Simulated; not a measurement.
## Al3Cu: a faulty run and its cure

The input below was meant for crystalline Al3Cu, with PBE, plane waves and PAW.

```yaml
crystal:
  lattice:
    - [2.7784054294, 0.0, 0.0]
    - [0.0, 2.7784054294, 0.0]
    - [0.0, 0.0, 7.51340341]
  atoms:
    - { symbol: Al, position: [0.0, 0.0, 0.5], spin: 2.0 }
    - { symbol: Al, position: [0.5, 0.5, 0.22611551] }
    - { symbol: Al, position: [0.5, 0.5, 0.77388449] }
    - { symbol: Cu, position: [0.0, 0.0, 0.0] }
basis:
  ecutwfc: 420
kpoints:
  mp_grid: { grid: [16, 16, 6] }
hamiltonian:
  xc: pbe
scf:
  occupations: { method: gaussian, width: 0.1 }
output:
  forces: true
  stress: true
  eigenvalues: true
  populations: true
magnetization:
  spin_polarized: false
```

Command:

```bash
dft run input.yaml --threads 1 --pin off --max-ram 2560MiB --backend cpu --events-out ev --progress --plain --runs-dir out
```

From the log:

```text
Error: inconsistent input (magnetization.spin_polarized): false but per-atom `spin:`, `per_species`, `initial_magnetization`, `magnetic_field`, or `spin_locking` is set
```

Question: What is the cause?
A. Too few SCF iterations allowed
B. Cartesian positions typed as fractional ones
C. An SCF threshold too tight for the iterations allowed
D. Starting moments without spin polarisation
E. No empty bands beside a smearing

Answer: D. Moments need two spin channels. The cure is the moments removed, as this run is meant to be without spin (a magnetic crystal would need spin polarisation switched on instead).

Mended input, as a difference:

```diff
 crystal:
   atoms:
-    - { symbol: Al, position: [0.0, 0.0, 0.5], spin: 2.0 }
+    - { symbol: Al, position: [0.0, 0.0, 0.5] }
-magnetization:
-  spin_polarized: false
```

With the mended input the run converges and gives a pressure of 3.84 GPa, a largest force of 0.079 eV/Å, no gap.

The mended run took 25 s on 1 thread of Intel(R) Xeon(R) Processor @ 2.50GHz (Skylake/Cascade Lake) (shared host), peak memory 0.46 GiB.